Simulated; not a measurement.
# Sr2NCl: levels along high-symmetry lines

```xyz
4
Lattice="1.9465 1.1238 7.0388 -1.9465 1.1238 7.0388 0.0000 -2.2477 7.0388" Properties=species:S:1:pos:R:3 pbc="T T T"
Sr    0.0000    0.0000   16.2512
Sr    0.0000    0.0000    4.8653
N     0.0000    0.0000   10.5582
Cl    0.0000    0.0000    0.0000
```

Atom numbers follow the list: Sr1, Sr2, N3, Cl4.

Structure from Materials Project entry mp-23033 (possibly hypothetical), not relaxed further.

The calculation used DFT, PBE, all-electron LAPW, scalar-relativistic.

Settings: a Γ-centred 7×7×7 k mesh, Fermi–Dirac smearing of 0.02 eV, basis error target 1 meV/atom, no spin polarisation.

Points in fractions of the reciprocal vectors of this cell: Γ (0, 0, 0), T (0.5, 0.5, 0.5), H2 (0.816, 0.184, 0.5), H0 (0.5, -0.184, 0.184), L (0.5, 0, 0), S0 (0.342, -0.342, 0), S2 (0.658, 0, 0.342), F (0.5, 0, 0.5). The path joins them by straight lines in the order Γ–T–H2–H0–L–Γ–S0–S2–F; legs that retrace an earlier one aren't tabulated. Energies are in eV from the top of the valence band.

(1) Metal or insulator at this level of theory?

(2) Tabulate bands 35 to 41, counted from the lowest band of the run, along the path.

Answers

(1) An insulator or semiconductor: gap 1.90 eV, direct at F (0.5, 0, 0.5).

(2) 
| k (1/Å) | point | band 35 | band 36 | band 37 | band 38 | band 39 | band 40 | band 41 |
| --- | --- | --- | --- | --- | --- | --- | --- | --- |
| 0.00 | Γ | -3.82 | -0.90 | -0.16 | -0.16 | 2.02 | 3.61 | 4.34 |
| 0.11 |  | -3.82 | -0.98 | -0.18 | -0.18 | 2.18 | 3.58 | 4.39 |
| 0.22 |  | -3.81 | -1.15 | -0.21 | -0.21 | 2.56 | 3.55 | 4.52 |
| 0.33 |  | -3.81 | -1.31 | -0.24 | -0.24 | 2.95 | 3.62 | 4.69 |
| 0.45 | T | -3.80 | -1.37 | -0.25 | -0.25 | 3.09 | 3.80 | 4.51 |
| 0.70 |  | -3.87 | -1.10 | -0.31 | -0.19 | 3.20 | 3.93 | 3.96 |
| 0.96 |  | -4.06 | -0.60 | -0.51 | -0.11 | 2.87 | 3.53 | 4.19 |
| 1.21 |  | -4.39 | -0.65 | -0.32 | -0.06 | 2.95 | 3.32 | 4.82 |
| 1.47 | H2 | -4.64 | -0.49 | -0.38 | -0.05 | 3.52 | 3.64 | 4.62 |
| 1.55 |  | -4.64 | -0.46 | -0.40 | -0.06 | 3.54 | 3.71 | 4.51 |
| 1.62 |  | -4.64 | -0.45 | -0.41 | -0.06 | 3.54 | 3.75 | 4.46 |
| 1.70 |  | -4.64 | -0.46 | -0.40 | -0.06 | 3.54 | 3.71 | 4.51 |
| 1.78 | H0 | -4.64 | -0.49 | -0.38 | -0.05 | 3.52 | 3.64 | 4.62 |
| 1.93 |  | -4.65 | -0.55 | -0.31 | -0.06 | 3.70 | 3.88 | 4.26 |
| 2.08 |  | -4.43 | -0.79 | -0.16 | -0.07 | 3.18 | 4.21 | 4.26 |
| 2.22 |  | -4.20 | -0.99 | -0.08 | -0.07 | 2.80 | 3.86 | 4.52 |
| 2.37 | L | -4.11 | -1.08 | -0.07 | -0.05 | 2.67 | 3.68 | 4.66 |
| 2.61 |  | -4.07 | -0.95 | -0.18 | -0.06 | 2.76 | 3.79 | 4.49 |
| 2.84 |  | -3.97 | -0.72 | -0.50 | -0.10 | 3.09 | 3.52 | 4.52 |
| 3.08 |  | -3.86 | -0.82 | -0.42 | -0.14 | 2.61 | 3.70 | 4.06 |
| 3.32 | Γ | -3.82 | -0.90 | -0.16 | -0.16 | 2.02 | 3.61 | 4.34 |
| 3.59 |  | -3.89 | -0.78 | -0.49 | -0.14 | 2.79 | 3.71 | 4.05 |
| 3.87 |  | -4.11 | -0.68 | -0.50 | -0.09 | 3.27 | 3.90 | 4.20 |
| 4.14 |  | -4.47 | -0.59 | -0.32 | -0.06 | 3.61 | 3.75 | 4.32 |
| 4.42 | S0 | -4.64 | -0.45 | -0.41 | -0.06 | 3.54 | 3.75 | 4.46 |
| 4.49 |  | -4.64 | -0.44 | -0.42 | -0.06 | 3.59 | 3.74 | 4.44 |
| 4.57 |  | -4.64 | -0.44 | -0.42 | -0.06 | 3.62 | 3.72 | 4.44 |
| 4.65 |  | -4.64 | -0.44 | -0.42 | -0.06 | 3.59 | 3.74 | 4.44 |
| 4.72 | S2 | -4.64 | -0.45 | -0.41 | -0.06 | 3.54 | 3.75 | 4.46 |
| 4.85 |  | -4.58 | -0.57 | -0.30 | -0.04 | 2.95 | 3.84 | 4.78 |
| 4.98 |  | -4.36 | -0.69 | -0.17 | -0.03 | 2.41 | 3.95 | 5.03 |
| 5.10 |  | -4.19 | -0.77 | -0.05 | -0.03 | 2.04 | 4.00 | 5.27 |
| 5.23 | F | -4.13 | -0.80 | -0.02 | 0.00 | 1.90 | 4.01 | 5.24 |

Run time: the run behind this (4 atoms in its input) took 47 s of wall time on one thread (processor not recorded). The program was a development build.
